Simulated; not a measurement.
Al$_{2}$O$_{3}$: a faulty run and its cure

Intended: Al$_{2}$O$_{3}$, PBE, plane waves and PAW. The input:

```yaml
crystal:
  lattice:
    - [2.8361838251, 1.6374714948, 10.8975140265]
    - [-2.8361838251, 1.6374714948, 10.8975140265]
    - [0.0, -3.2749429898, 10.8975140265]
  atoms:
    - { symbol: Al, position: [0.80706128, 0.80706128, 0.80706128] }
    - { symbol: Al, position: [0.30673961, 0.30673961, 0.30673961] }
    - { symbol: O, position: [0.97182741, 0.97182741, 0.97182741] }
    - { symbol: O, position: [0.41787587, 0.41787587, 0.41787587] }
    - { symbol: O, position: [0.19349481, 0.19349481, 0.19349481] }
basis:
  ecutwfc: 420
kpoints:
  mp_grid: { grid: [6, 6, 6] }
hamiltonian:
  xc: pbe
scf:
  occupations: { method: gaussian, width: 0.1 }
  max_iter: 65
output:
  forces: true
  stress: true
  eigenvalues: true
```

Command:

```bash
dft run input.yaml --threads 1 --pin off --max-ram 2560MiB --backend cpu --events-out ev --progress --plain --runs-dir out
```

The program printed (HF is the Harris–Foulkes energy, dr2 the density residual in eV):

```text
basis.fft_grid_basis auto: the FFT boxes are laid along the combinations [[1, 0, -1], [0, 1, -1], [0, 0, 1]] of the cell's own vectors, 5.672, 5.672 and 11.379 Å long. The dense box has 40×40×80 points. Along the cell's own vectors, as sized, it would have 80×80×80, 4.00 times as many. Of the 6 symmetry operations that the crystal satisfies within crystal.symmetry.tolerance (time reversal apart …
Pseudopotential: Al, paw, valence charge 3, recommended cutoff 420 eV (normal)
Pseudopotential: O, paw, valence charge 6, recommended cutoff 420 eV (normal)
Crystal: 5 atoms, lattice volume = 303.659 Å³
Basis set: ecut = 420 eV, 5971 PW (Γ), FFT grids on a1−a3, a2−a3, a3, exchange–correlation on 80×80×160 points (8 copies of the dense FFT grid, shifted against one another)
Bands: 17, of which v1, the nominal top of the filled ones, is band 12 counted from 1 (11 counted from 0)
Symmetry: 6 space group operations
Space group: R3m (ITA 160), of the structure as read, at distance tolerance 6.7e-5 Å
k-points: 32 of 216 (time reversal used)
Initial density: superposition of atomic densities, corrected by the library's trained network
SCF iter   1: HF=-2758.300910 eV  Δρ=2.72e-2  dr2=5.63e0
SCF iter   2: HF=-2758.281076 eV  Δρ=1.06e-2  dr2=5.40e-1
SCF iter   3: HF=-2758.286656 eV  Δρ=8.47e-3  dr2=1.04e-1
SCF iter   4: HF=-2758.286021 eV  Δρ=7.43e-3  dr2=1.83e-1
   ...
SCF iter  13: HF=-2758.281630 eV  Δρ=9.67e-6  dr2=4.51e-7
SCF iter  14: HF=-2758.281630 eV  Δρ=8.81e-6  dr2=4.62e-7
SCF iter  15: F=-2758.281630 eV  HF=-2758.281630 eV  Δρ=1.92e-6  dr2=8.46e-9
SCF 1 converged in 15 iterations: F = -2758.281630 eV  dr2 = 8.46e-9
SCF converged after 15 iterations
Free energy (F): -2758.281630 eV
E sigma→0 (E₀):  -2758.184642 eV
Entropy (-TS):   -0.193976 eV (-38.795 meV/atom)
Fermi energy:    -3.800057 eV
--- Forces (eV/Å), atoms counted from 1 ---
  atom   1  Al     0.00000000    -0.00000000     0.03888744
  atom   2  Al     0.00000000    -0.00000000     0.02715034
  atom   3  O      0.00000000    -0.00000000     0.01566972
  atom   4  O      0.00000000    -0.00000000     0.06025105
  atom   5  O      0.00000000     0.00000000    -0.14196309
--- Stress (GPa, compression-positive) ---
       -3.671007       0.000000       0.000000
        0.000000      -3.671007      -0.000000
        0.000000      -0.000000      -2.696625
  P = ⅓ Tr σ = -3.3462 GPa (-33.462 kbar)
```

Task: Which fault does the input hold?
A. One k-point for a metal
B. Lattice vectors in bohr read as angstrom
C. A relaxation cut at too few steps
D. A key that the program doesn't know
E. A charge on a gapped cell under fixed occupations

Result: B. Every length is 1.89 times too long, so the atoms are nearly free. The cure is the vectors in angstrom.

Fix (which also takes the mesh and smearing and iteration limit of the reference run):

```diff
 crystal:
   lattice:
-    - [2.8361838251, 1.6374714948, 10.8975140265]
-    - [-2.8361838251, 1.6374714948, 10.8975140265]
-    - [0.0, -3.2749429898, 10.8975140265]
+    - [1.500843248, 0.8665122532, 5.76671378]
+    - [-1.500843248, 0.8665122532, 5.76671378]
+    - [0.0, -1.7330245065, 5.76671378]
 kpoints:
-  mp_grid: { grid: [6, 6, 6] }
+  mp_grid: { grid: [12, 12, 12] }
 scf:
-  occupations: { method: gaussian, width: 0.1 }
-  max_iter: 65
+  occupations: { method: gaussian, width: 0.02 }
```

Result of the mended run: a pressure of 7.67 GPa, a largest force of 0.078 eV/Å, a gap on the mesh of 4.30 eV. The faulty run's energy lay 5.23 eV per atom higher.

The mended run took 15 s on 1 thread of Intel(R) Xeon(R) Processor @ 2.70GHz, on a shared host, peak memory 0.46 GiB.

This form isn't the usual stable structure of the compound.